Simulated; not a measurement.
## Mg$_{2}$NF: single run

Input:

```yaml
crystal:
  lattice:
    - [-2.10760653, 2.10760653, 5.05604032]
    - [2.10760653, -2.10760653, 5.05604032]
    - [2.10760653, 2.10760653, -5.05604032]
  atoms:
    - { symbol: "N", position: [0.5, 0.5, 0.0] }
    - { symbol: "N", position: [0.25, 0.75, 0.5] }
    - { symbol: Mg, position: [0.1595, 0.1595, 0.0] }
    - { symbol: Mg, position: [0.9095, 0.4095, 0.5] }
    - { symbol: Mg, position: [0.5905, 0.0905, 0.5] }
    - { symbol: Mg, position: [0.8405, 0.8405, 0.0] }
    - { symbol: F, position: [0.0, 0.0, 0.0] }
    - { symbol: F, position: [0.75, 0.25, 0.5] }
  symmetry: { tolerance: 0.0003 }
kpoints:
  mp_grid: { grid: [6, 6, 6], shift: [0, 0, 0] }
magnetization:
  noncollinear: true
  spin_orbit: true
scf:
  occupations: { method: fermi_dirac }
hamiltonian:
  pseudopotentials: { kind: paw_fr }
  xc: r2scan
total_charge: 2
basis:
  ecutwfc: 500
  ecutrho_ratio: 6
output:
  forces: true
  stress: true
  eigenvalues: true
  write_density: true
  write_potential: true
  elf: true
  volumetric_format: npy
```

The command:

```bash
dft run input.yaml --threads 1 --pin off --max-ram 2560MiB --backend cpu --events-out ev --progress --plain --runs-dir out
```

Origin of the cell: a database entry, scaled a little.

The smearing width isn't typed, so it takes its default of 0.1 eV.

Output (shortened):

```
SCF iter   1: F=—  HF=-10109.472048 eV  Δρ=1.72e-1  dr2=1.76e1  dr2_τ=4.44e-2  dr2_m=0.00e0 (ungated)  |M|=0.00e0 ∫|m|=0.00e0 μB  defer=174
SCF iter   2: F=—  HF=-10106.508233 eV  Δρ=1.16e-1  dr2=8.50e0  dr2_τ=3.12e-2  dr2_m=0.00e0 (ungated)  |M|=0.00e0 ∫|m|=0.00e0 μB  defer=270
SCF iter   3: F=—  HF=-10105.276976 eV  Δρ=2.87e-2  dr2=8.44e-1  dr2_τ=1.15e-2  dr2_m=0.00e0 (ungated)  |M|=0.00e0 ∫|m|=0.00e0 μB  defer=272
SCF iter   4: F=—  HF=-10105.449541 eV  Δρ=1.00e-2  dr2=6.64e-2  dr2_τ=1.64e-3  dr2_m=0.00e0 (ungated)  |M|=0.00e0 ∫|m|=0.00e0 μB  defer=272
SCF iter   5: F=—  HF=-10105.481541 eV  Δρ=3.54e-3  dr2=7.56e-3  dr2_τ=1.05e-4  dr2_m=0.00e0 (ungated)  |M|=0.00e0 ∫|m|=0.00e0 μB  defer=272
SCF iter   6: F=—  HF=-10105.488108 eV  Δρ=8.59e-4  dr2=4.06e-4  dr2_τ=2.28e-5  dr2_m=0.00e0 (ungated)  |M|=0.00e0 ∫|m|=0.00e0 μB  defer=272
SCF iter   7: F=—  HF=-10105.488217 eV  Δρ=2.45e-4  dr2=2.60e-5  dr2_τ=6.98e-7  dr2_m=0.00e0 (ungated)  |M|=0.00e0 ∫|m|=0.00e0 μB  defer=272
SCF iter   8: F=—  HF=-10105.488267 eV  Δρ=4.32e-5  dr2=1.46e-6  dr2_τ=2.67e-8  dr2_m=0.00e0 (ungated)  |M|=0.00e0 ∫|m|=0.00e0 μB  defer=272
SCF iter   9: F=-10105.488268 eV  HF=-10105.488268 eV  Δρ=1.01e-5  dr2=6.37e-8  dr2_τ=8.53e-10  dr2_m=0.00e0 (ungated)  |M|=0.00e0 ∫|m|=0.00e0 μB
SCF 1 converged in 9 iterations: F = -10105.488268 eV  dr2 = 6.37e-8
SCF converged after 9 iterations
Magnetization: |M| = 0.0000 μB,  M = (+0.0000, +0.0000, +0.0000) μB
Absolute magnetization: 0.0000 μB (∫|m|)
  site 0: m = (+0.0000, +0.0000, +0.0000) μB, |m| = 0.0000 μB  (R = 0.95 Å)
  site 1: m = (+0.0000, +0.0000, +0.0000) μB, |m| = 0.0000 μB  (R = 0.95 Å)
  site 2: m = (+0.0000, +0.0000, +0.0000) μB, |m| = 0.0000 μB  (R = 0.67 Å)
  site 3: m = (+0.0000, +0.0000, +0.0000) μB, |m| = 0.0000 μB  (R = 0.67 Å)
  site 4: m = (+0.0000, +0.0000, +0.0000) μB, |m| = 0.0000 μB  (R = 0.67 Å)
  site 5: m = (+0.0000, +0.0000, +0.0000) μB, |m| = 0.0000 μB  (R = 0.67 Å)
  site 6: m = (+0.0000, +0.0000, +0.0000) μB, |m| = 0.0000 μB  (R = 0.67 Å)
  site 7: m = (+0.0000, +0.0000, +0.0000) μB, |m| = 0.0000 μB  (R = 0.67 Å)
Free energy (F): -10105.488268 eV
Harris-Foulkes:  -10105.488268 eV  (|F-HF|=8.02e-8)
Internal energy: -10105.387228 eV  (E = F + TS)
E sigma→0 (E₀):  -10105.437748 eV
Entropy (-TS):   -0.101040 eV (-12.630 meV/atom)
Fermi energy:    7.638908 eV
--- Per-component energies (eV) ---
  E_band       = -1482.277639
  E_kinetic    = 963.088438
  E_local      = -7969.780540  (includes V_loc(G=0)·N_el)
  E_nonlocal   = 617.368090
  E_hartree    = 2876.784150
  E_xc         = -371.903779
  E_vxc        = -539.325344  (∫ρ·V_xc dr)
  E_paw        = -1844.278537  (= ΣΔE_a)
  E_vpaw       = -343.841277  (= ΣTr[D̂ρ^β])
  E_aug_tail   = 0.000153  (compensation charges beyond the density's cutoff)
  E_vtau       = 36.644099  (kinetic-family band-sum trace: ∫τ·v_τ [+ j·A + Jᵃ·Aᵃ] dr)
  E_ewald      = -4376.435491
  E_core_change = -0.229712  (= ΣΔE_core)
  E_smearing   = -0.101040  (= −TS)
  E_deformation_potential = 30.612566  (in the stress; not in F)
  Σ components = -10105.488268   (vs F -10105.488268, Δ=0.00e0)
--- Forces (eV/Å), atoms counted from 1 ---
[… 3 lines left out …]
  atom   4  Mg     0.000000    -0.000000    10.533036
  atom   5  Mg     0.000000    -0.000000   -10.533036
  atom   6  Mg     0.000000    -0.000000   -10.533036
  atom   7  F      0.000000     0.000000     0.000000
  atom   8  F      0.000000     0.000000     0.000000
  max |Σ_I F_I| component: 7.11e-15 eV/Å
--- Stress (GPa, compression-positive) ---
       20.237626       0.000000      -0.000000
        0.000000      20.237626      -0.000000
        0.000000       0.000000      80.479877
  P = ⅓ Tr σ = 40.3184 GPa (403.184 kbar)
```

Caveats: charged cell with a uniform background, whose pressure depends on convention; the k mesh is coarse if the cell is a metal.

Time: 77 s on 1 thread of Intel(R) Xeon(R) 6975P-C (Granite Rapids), on a shared host, peak memory 1.5 GiB, from the program's own first density.
